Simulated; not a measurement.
Crystal: TiNi.

```xyz
2
Lattice="2.9881 0.0000 0.0000 0.0000 2.9881 0.0000 0.0000 0.0000 2.9881" Properties=species:S:1:pos:R:3 pbc="T T T"
Ni    0.0000    0.0000    0.0000
Ti    1.4940    1.4940    1.4940
```

The cell comes from a database or a generator and needn't be the stable form of this composition.

Base run:

| Quantity | Value |
| --- | --- |
| Program | unnamed code |
| Functional | PBE |
| Potentials or basis | all-electron LAPW, scalar-relativistic |
| Cutoff | 280 eV (chosen from the basis error) |
| Basis error allowed | 0.001 eV/atom |
| k mesh | 9 × 9 × 9 |
| Occupations | gaussian, width 0.014 eV |
| Spin | collinear spin, ferromagnetic start |
| Starting moments | [1.0, 1.0] μB |

Its results: pressure 3.8 GPa; net moment 0.35 μB per cell.

The run is repeated on the same cell with these changes: functional from PBE to LDA; occupations from gaussian, width 0.014 eV to fermi-dirac, width 0.05 eV. What comes out?

Pressure -8.8 GPa; net moment 0.00 μB per cell.

Caveats: the starting moments weren't kept (some runs).

Wall times with 2 atoms in the input: PBE single point, 18 s; LDA band structure, 24 s. They ran on 2 threads of Arm Neoverse N1. This isn't a like-for-like benchmark. The hosts were shared, and the program was a development build.
